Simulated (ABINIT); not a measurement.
Crystal: SnS2 (Berndtite-2T).

```
Sn S
1.0
     3.63900    0.00000    0.00000
    -1.81950    3.15147    0.00000
     0.00000    0.00000    5.86800
Sn S
1 2
Direct
  0.00000 0.00000 0.00000
  0.66667 0.33333 0.75000
  0.33333 0.66667 0.25000
```

Base run:

| Property | Result |
| --- | --- |
| Program | ABINIT 10.8.3 (patched build) |
| Functional | PBEsol |
| Potentials or basis | JTH PAW PBE v2.0 |
| Cutoff | 544 eV |
| k mesh | 8 × 8 × 5 |
| Occupations | fermi-dirac, width 0.05 eV |
| Spin | no spin polarisation |

Its results: band gap on the k mesh 1.37 eV, indirect (least direct gap 1.86 eV); largest force 0.103 eV/Å.

Problem. The run is repeated on the same cell with these changes: functional from PBEsol to PBE. What comes out?

Solution. Band gap on the k mesh 1.46 eV, indirect (least direct gap 1.94 eV); largest force 0.246 eV/Å.

Caveats: spin-orbit coupling is left out, which moves the levels of the heavy elements; an odd mesh through Γ misses points on the zone boundary, where band edges often lie; the PAW data sets were made with another functional, which shifts forces and pressure a little (some runs).

Wall-clock times with 3 atoms in the input: PBE band structure, 99 s on one thread of Arm Neoverse V2; PBEsol band structure, 2.3 min on one thread of Arm Neoverse V1. Launch command: `abinit run.abi > log 2>&1`. This isn't a like-for-like benchmark. The hosts were shared with other jobs, which can slow a run.
